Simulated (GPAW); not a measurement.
# TbO2 (Fm-3m) in GPAW: notebook, part 2 of 2

GPAW 26.7.0. The steps go on from the part before.

### Step 4. Band structure, r2SCAN, collinear spin, ferromagnetic start

The input, run.py:

```python
from ase.dft.bandgap import bandgap
from ase.io import read, write
from ase.units import GPa
from gpaw import GPAW, PW

atoms = read('TbO2.xyz')
atoms.set_initial_magnetic_moments([6.0, 0.0, 0.0])

calc = GPAW(mode=PW(800),
            xc='MGGA_X_R2SCAN+MGGA_C_R2SCAN',
            kpts={'size': (7, 7, 7), 'gamma': True},
            occupations={'name': 'fermi-dirac', 'width': 0.05},
            nbands=31,
            convergence={'density': 1e-05, 'energy': 1e-05},
            maxiter=150,
            txt='gpaw.txt')
atoms.calc = calc
energy = atoms.get_potential_energy()
forces = atoms.get_forces()
stress = atoms.get_stress()
calc.write('gs.gpw')
write('result.traj', atoms)
print(f'Energy: {energy:.6f} eV')
print('Forces (eV/A):')
print(forces.round(4))
print('Stress (GPa):', (stress / GPa).round(3))
print('Moments:', calc.get_magnetic_moments().round(3))
print('Fermi level:', round(calc.get_fermi_level(), 4), 'eV')
print(f'Gap: {bandgap(calc)[0]:.4f} eV, direct: {bandgap(calc, direct=True)[0]:.4f} eV')

path = atoms.cell.bandpath('GXWKGLUWLK,UX', npoints=80, eps=1e-4)
bs_calc = calc.fixed_density(kpts=path, symmetry='off', nbands=44,
                             convergence={'bands': 'CBM+6.0', 'eigenstates': 1e-6}, txt='bands.txt')
bs = bs_calc.band_structure()
bs.write('bs.json')
print(f'Gap on the path: {bandgap(bs_calc)[0]:.4f} eV')
```

The input, TbO2.xyz:

```xyz
3
Lattice="0.0000000000 2.6100000000 2.6100000000 2.6100000000 0.0000000000 2.6100000000 2.6100000000 2.6100000000 0.0000000000" Properties=species:S:1:pos:R:3 pbc="T T T"
Tb     0.0000000000      0.0000000000      0.0000000000
O      3.9150000000      3.9150000000      3.9150000000
O      1.3050000000      1.3050000000      1.3050000000
```

Potentials or basis: GPAW PAW data sets (gpaw-data 1.2.1), pw.

Launch:

```console
$ OMP_NUM_THREADS=1 python run.py
```

gpaw.txt:

```text
__  _  _
 | _ |_)|_||  |
 |__||  | ||/\| - 26.7.0

Input parameters:
  mode=PW(ecut=800.0),
  convergence={'density': 1e-05, 'energy': 1e-05},
  kpts=MonkhorstPack(size=(7, 7, 7), gamma=True),
  maxiter=150,
  nbands=31,
  occupations=Occupations(name='fermi-dirac', width=0.05),
  xc=XC(name='MGGA_X_R2SCAN+MGGA_C_R2SCAN')

Diagonalizing LCAO Hamiltonian
Converting LCAO to pw mode

                   O

           O

       Tb

Atoms  # Å, Bohr magnetons
|   | symbol |        x |        y |        z |    initial magnetic moments |
|---|--------|----------|----------|----------|-----------------------------|
| 0 |     Tb | 0.000000 | 0.000000 | 0.000000 | ( 0.0000,  0.0000,  6.0000) |
| 1 |      O | 3.915000 | 3.915000 | 3.915000 | ( 0.0000,  0.0000,  0.0000) |
| 2 |      O | 1.305000 | 1.305000 | 1.305000 | ( 0.0000,  0.0000,  0.0000) |

Unit cell  # Å
| periodic |        x |        y |        z |  lengths |    angles |
|----------|----------|----------|----------|----------|-----------|
|      yes | 0.000000 | 2.610000 | 2.610000 | 3.691097 | 60.000000 |
|      yes | 2.610000 | 0.000000 | 2.610000 | 3.691097 | 60.000000 |
|      yes | 2.610000 | 2.610000 | 0.000000 | 3.691097 | 60.000000 |

Number of symmetries: 48
Symmetry operations  # r_c * U_cc + t_c -> r_c
|    | kind |            matrix            |
[... 217 lines left out ...]
  ----------------------------
  Free energy:     -43.177083
  Extrapolated:    -43.177034

dipole moment: (-29.075178, -29.075178, -29.075178)  # |e|*Ang

Total magnetic moment: (0.000000, 0.000000, 6.999812)

Local magnetic moments
|        x |        y |        z |
|----------|----------|----------|
| 0.000000 | 0.000000 | 6.349799 |  # Tb   0
| 0.000000 | 0.000000 | 0.196385 |  # O    1
| 0.000000 | 0.000000 | 0.196385 |  # O    2

Fermi level: 8.526
Eigenvalues  # (at kpt = [0.000, 0.000, 0.000])
| band index |      eig [eV] | occ [0-1] |      eig [eV] | occ [0-1] |
|------------|---------------|-----------|---------------|-----------|
|          0 |       -38.866 |     1.000 |       -35.450 |     1.000 |
|        ... |               |           |               |           |
|          8 |         2.090 |     1.000 |         4.083 |     1.000 |
|          9 |         2.170 |     1.000 |         7.532 |     1.000 |
|         10 |         2.170 |     1.000 |         7.532 |     1.000 |
|         11 |         2.170 |     1.000 |         7.532 |     1.000 |
|         12 |         2.443 |     1.000 |         9.099 |     0.000 |
|         13 |         3.554 |     1.000 |         9.099 |     0.000 |
|         14 |         3.554 |     1.000 |         9.099 |     0.000 |
|         15 |         3.554 |     1.000 |         9.347 |     0.000 |
|         16 |         7.869 |     1.000 |        10.003 |     0.000 |
|         17 |         7.869 |     1.000 |        10.003 |     0.000 |
|         18 |         7.869 |     1.000 |        10.003 |     0.000 |
|         19 |        14.182 |     0.000 |        14.984 |     0.000 |
|         20 |        14.182 |     0.000 |        14.984 |     0.000 |
|         21 |        15.366 |     0.000 |        15.795 |     0.000 |
|         22 |        20.462 |     0.000 |        21.775 |     0.000 |
|        ... |               |           |               |           |
|         30 |        34.871 |     0.000 |        35.687 |     0.000 |

Gap: 0.735 eV
Transition (v -> c):
  (s=0, k=15, n=18, [0.43, 0.43, -0.14]) -> (s=1, k=16, n=12, [0.43, 0.43, 0.00])
Direct/indirect transitions are different
Direct gap: 0.780 eV
Transition at: (s=0->1, k=15, n=18, [0.43, 0.43, -0.14])

Forces  # eV/Ang
|       x |        y |        z |
|---------|----------|----------|
| 0.00000 | -0.00000 |  0.00000 |  # Tb   0
| 0.00000 | -0.00000 | -0.00000 |  # O    1
| 0.00000 | -0.00000 | -0.00000 |  # O    2

Stress tensor  # eV/Ang^3
|         x |         y |         z |
|-----------|-----------|-----------|
| -0.048566 |  0.000000 |  0.000000 |
|  0.000000 | -0.048566 |  0.000000 |
|  0.000000 |  0.000000 | -0.048566 |

# Writing to gs.gpw (mode='')
```

stdout:

```text
Energy: -43.177034 eV
Forces (eV/A):
[[ 0. -0.  0.]
 [ 0. -0. -0.]
 [ 0. -0. -0.]]
Stress (GPa): [-7.781 -7.781 -7.781  0.     0.     0.   ]
Moments: [6.35  0.196 0.196]
Fermi level: 8.5262 eV
Gap: 0.7352 eV, direct: 0.7798 eV
Gap on the path: 0.6529 eV
```

It took 7.2 min on 1 thread of Arm Neoverse V2, shared host; peak memory 1.3 GiB.

What came out:

* Free energy: -43.1771 eV
* Pressure: 7.8 GPa
* Band gap on the k mesh: 0.74 eV, indirect (least direct gap 0.78 eV)
* Band gap along the path: 0.65 eV, direct
* Net moment: 7.00 μB per cell
* Site moments: Tb +6.35; O +0.20 μB

Levels at the corners of the path, in eV from the valence-band top:
Spin up:
| point | band 16 | band 17 | band 18 | band 19 | band 20 | band 21 |
| --- | --- | --- | --- | --- | --- | --- |
| Γ | -4.75 | -0.44 | -0.44 | -0.44 | 5.88 | 5.88 |
| X | -2.48 | -1.36 | -1.36 | 0.00 | 5.51 | 7.68 |
| W | -1.96 | -1.96 | -1.21 | -0.19 | 6.20 | 7.26 |
| K | -2.44 | -1.93 | -1.05 | -0.28 | 5.87 | 7.44 |
| Γ | -4.75 | -0.44 | -0.44 | -0.44 | 5.88 | 5.88 |
| L | -2.35 | -1.99 | -1.27 | -1.27 | 6.57 | 6.57 |
| U | -2.44 | -1.93 | -1.05 | -0.28 | 5.87 | 7.44 |
| W | -1.96 | -1.96 | -1.21 | -0.19 | 6.20 | 7.26 |
| L | -2.35 | -1.99 | -1.27 | -1.27 | 6.57 | 6.57 |
| K | -2.44 | -1.93 | -1.05 | -0.28 | 5.87 | 7.44 |
| U | -2.44 | -1.93 | -1.05 | -0.28 | 5.87 | 7.44 |
| X | -2.48 | -1.36 | -1.36 | 0.00 | 5.51 | 7.68 |
Spin down:
```tsv
point	band 8	band 9	band 10	band 11	band 12	band 13	band 14	band 15	band 16	band 17
Γ	-4.22	-4.22	-0.77	-0.77	-0.77	0.79	0.79	0.79	1.04	1.70
X	-2.05	-2.05	-0.70	-0.70	-0.66	0.65	0.71	0.71	0.81	1.06
W	-3.28	-1.50	-1.50	-0.76	-0.55	0.69	0.74	0.74	0.90	0.95
K	-2.53	-2.02	-1.43	-0.82	-0.37	0.70	0.73	0.79	0.85	0.92
Γ	-4.22	-4.22	-0.77	-0.77	-0.77	0.79	0.79	0.79	1.04	1.70
L	-3.23	-1.88	-1.66	-1.21	-1.21	0.66	0.73	0.73	0.80	1.36
U	-2.53	-2.02	-1.43	-0.82	-0.37	0.70	0.73	0.79	0.85	0.92
W	-3.28	-1.50	-1.50	-0.76	-0.55	0.69	0.74	0.74	0.90	0.95
L	-3.23	-1.88	-1.66	-1.21	-1.21	0.66	0.73	0.73	0.80	1.36
K	-2.53	-2.02	-1.43	-0.82	-0.37	0.70	0.73	0.79	0.85	0.92
U	-2.53	-2.02	-1.43	-0.82	-0.37	0.70	0.73	0.79	0.85	0.92
X	-2.05	-2.05	-0.70	-0.70	-0.66	0.65	0.71	0.71	0.81	1.06
```

Caveat: one-centre terms of the f shell are cut off; the magnetic or orbital state may not be the lowest; the PAW data sets were made with another functional, which shifts forces and pressure a little; spin-orbit coupling is left out, which moves the levels of the heavy elements; the mesh misses the band edges, which the band path finds closer together; without U or exact exchange the f levels are misplaced, which can shift volumes.

### Step 5. Band structure, r2SCAN, collinear spin, ferromagnetic start

run.py, as its differences from that of step 4:

```diff
@@ -1,3 +1,4 @@
+from ase import Atoms
 from ase.dft.bandgap import bandgap
-from ase.io import read, write
+from ase.io import write
 from ase.units import GPa
@@ -5,3 +6,10 @@
 
-atoms = read('TbO2.xyz')
+atoms = Atoms(['Tb', 'O', 'O'],
+              cell=[[0.0, 2.61, 2.61],
+                    [2.61, 0.0, 2.61],
+                    [2.61, 2.61, 0.0]],
+              scaled_positions=[[0.0, 0.0, 0.0],
+                                [0.75, 0.75, 0.75],
+                                [0.25, 0.25, 0.25]],
+              pbc=True)
 atoms.set_initial_magnetic_moments([6.0, 0.0, 0.0])
@@ -30,3 +38,3 @@
 
-path = atoms.cell.bandpath('GXWKGLUWLK,UX', npoints=80, eps=1e-4)
+path = atoms.cell.bandpath('GXWKGLUWLK,UX', npoints=60, eps=1e-4)
 bs_calc = calc.fixed_density(kpts=path, symmetry='off', nbands=44,
```

Launch:

```console
$ OMP_NUM_THREADS=1 python run.py
```

Run time: 6.7 min. Hardware: 1 thread of Arm Neoverse V2, shared host; peak memory 1.2 GiB.

Results (log left out):

- Free energy: -43.1771 eV
- Pressure: 7.8 GPa
- Band gap on the k mesh: 0.74 eV, indirect (least direct gap 0.78 eV)
- Band gap along the path: 0.65 eV, direct
- Net moment: 7.00 μB per cell
- Site moments: Tb +6.35; O +0.20 μB

Levels at the corners of the path, in eV from the valence-band top:
Spin up:
| point | band 15 | band 16 | band 17 | band 18 | band 19 | band 20 | band 21 |
| --- | --- | --- | --- | --- | --- | --- | --- |
| Γ | -4.75 | -4.75 | -0.44 | -0.44 | -0.44 | 5.88 | 5.88 |
| X | -2.48 | -2.48 | -1.36 | -1.36 | 0.00 | 5.51 | 7.68 |
| W | -3.95 | -1.96 | -1.96 | -1.21 | -0.19 | 6.20 | 7.26 |
| K | -3.03 | -2.44 | -1.93 | -1.05 | -0.28 | 5.87 | 7.44 |
| Γ | -4.75 | -4.75 | -0.44 | -0.44 | -0.44 | 5.88 | 5.88 |
| L | -3.78 | -2.35 | -1.99 | -1.27 | -1.27 | 6.57 | 6.57 |
| U | -3.03 | -2.44 | -1.93 | -1.05 | -0.28 | 5.87 | 7.44 |
| W | -3.95 | -1.96 | -1.96 | -1.21 | -0.19 | 6.20 | 7.26 |
| L | -3.78 | -2.35 | -1.99 | -1.27 | -1.27 | 6.57 | 6.57 |
| K | -3.03 | -2.44 | -1.93 | -1.05 | -0.28 | 5.87 | 7.44 |
| U | -3.03 | -2.44 | -1.93 | -1.05 | -0.28 | 5.87 | 7.44 |
| X | -2.48 | -2.48 | -1.36 | -1.36 | 0.00 | 5.51 | 7.68 |
Spin down:
```csv
point,band 8,band 9,band 10,band 11,band 12,band 13,band 14,band 15,band 16,band 17
Γ,-4.22,-4.22,-0.77,-0.77,-0.77,0.79,0.79,0.79,1.04,1.70
X,-2.05,-2.05,-0.70,-0.70,-0.66,0.65,0.71,0.71,0.81,1.06
W,-3.28,-1.50,-1.50,-0.76,-0.55,0.69,0.74,0.74,0.90,0.95
K,-2.53,-2.02,-1.43,-0.82,-0.37,0.70,0.73,0.79,0.85,0.92
Γ,-4.22,-4.22,-0.77,-0.77,-0.77,0.79,0.79,0.79,1.04,1.70
L,-3.23,-1.88,-1.66,-1.21,-1.21,0.66,0.73,0.73,0.80,1.36
U,-2.53,-2.02,-1.43,-0.82,-0.37,0.70,0.73,0.79,0.85,0.92
W,-3.28,-1.50,-1.50,-0.76,-0.55,0.69,0.74,0.74,0.90,0.95
L,-3.23,-1.88,-1.66,-1.21,-1.21,0.66,0.73,0.73,0.80,1.36
K,-2.53,-2.02,-1.43,-0.82,-0.37,0.70,0.73,0.79,0.85,0.92
U,-2.53,-2.02,-1.43,-0.82,-0.37,0.70,0.73,0.79,0.85,0.92
X,-2.05,-2.05,-0.70,-0.70,-0.66,0.65,0.71,0.71,0.81,1.06
```

Caveat: one-centre terms of the f shell are cut off; the magnetic or orbital state may not be the lowest; the PAW data sets were made with another functional, which shifts forces and pressure a little; spin-orbit coupling is left out, which moves the levels of the heavy elements; the mesh misses the band edges, which the band path finds closer together; without U or exact exchange the f levels are misplaced, which can shift volumes.

### Step 6. Overview

| level | potentials or basis | band points | gap on the mesh (eV) | pressure (GPa) | moment (μB) |
| --- | --- | --- | --- | --- | --- |
| LDA | the program's PAW data sets (release 1.2.1) made for this functional, pw | 80 | 0.20 | 0.9 | 6.97 |
| PBE | GPAW PAW data sets (gpaw-data 1.2.1), pw | 80 | 0.25 | 13.9 | 6.98 |
| r2SCAN | GPAW PAW data sets (gpaw-data 1.2.1), pw | 80 | 0.74 | 7.8 | 7.00 |
| r2SCAN | GPAW PAW data sets (gpaw-data 1.2.1), pw | 60 | 0.74 | 7.8 | 7.00 |

Alike in all rows: task band structure; spin collinear, ferromagnetic start; cell as given; k mesh 7 × 7 × 7; cutoff (eV) 800; smearing fermi-dirac 0.05 eV.

Caveats: one-centre terms of the f shell are cut off; the magnetic or orbital state may not be the lowest; spin-orbit coupling is left out, which moves the levels of the heavy elements; without U or exact exchange the f levels are misplaced, which can shift volumes; the PAW data sets were made with another functional, which shifts forces and pressure a little (some runs); the mesh misses the band edges, which the band path finds closer together (some runs).

Absolute energies hang on the potentials; compare differences alone.

### Step 7. How close it comes

Step 2. Measured gap of TbO2: 2 eV (optical; powder; “Strengths of covalent bonds in LnO2 determined from O K-edge XANES spectra using a Hubbard model”, 2023, pmc:10646950). This calculation gives 0.12 eV (-1.88 eV). So large a miss can be the level of theory's own, or it may mean another phase, state or a wrong row. Spin-orbit coupling on Tb is left out. The value is that of LDA, without temperature or zero-point motion. Semilocal functionals fall short of measured gaps as a rule. The run's magnetic order (collinear spin, ferromagnetic start) needn't be the measured crystal's.

Step 3. Against the measured gap of TbO2, 2 eV (optical; powder; “Strengths of covalent bonds in LnO2 determined from O K-edge XANES spectra using a Hubbard model”, 2023, pmc:10646950), the calculated 0.18 eV is off by -1.82 eV. So large a miss can be the level of theory's own, or it may mean another phase, state or a wrong row. Spin-orbit coupling on Tb is left out. The value is that of PBE, without temperature or zero-point motion. Semilocal functionals fall short of measured gaps as a rule. The run's magnetic order (collinear spin, ferromagnetic start) needn't be the measured crystal's.

Step 4. Against the measured gap of TbO2, 2 eV (optical; powder; “Strengths of covalent bonds in LnO2 determined from O K-edge XANES spectra using a Hubbard model”, 2023, pmc:10646950), the calculated 0.65 eV is off by -1.35 eV. So large a miss can be the level of theory's own, or it may mean another phase, state or a wrong row. Spin-orbit coupling on Tb is left out. The value is that of r2SCAN, without temperature or zero-point motion. The run's magnetic order (collinear spin, ferromagnetic start) needn't be the measured crystal's.

Step 5. Against the measured gap of TbO2, 2 eV (optical; powder; “Strengths of covalent bonds in LnO2 determined from O K-edge XANES spectra using a Hubbard model”, 2023, pmc:10646950), the calculated 0.65 eV is off by -1.35 eV. So large a miss can be the level of theory's own, or it may mean another phase, state or a wrong row. Spin-orbit coupling on Tb is left out. The value is that of r2SCAN, without temperature or zero-point motion. The run's magnetic order (collinear spin, ferromagnetic start) needn't be the measured crystal's.
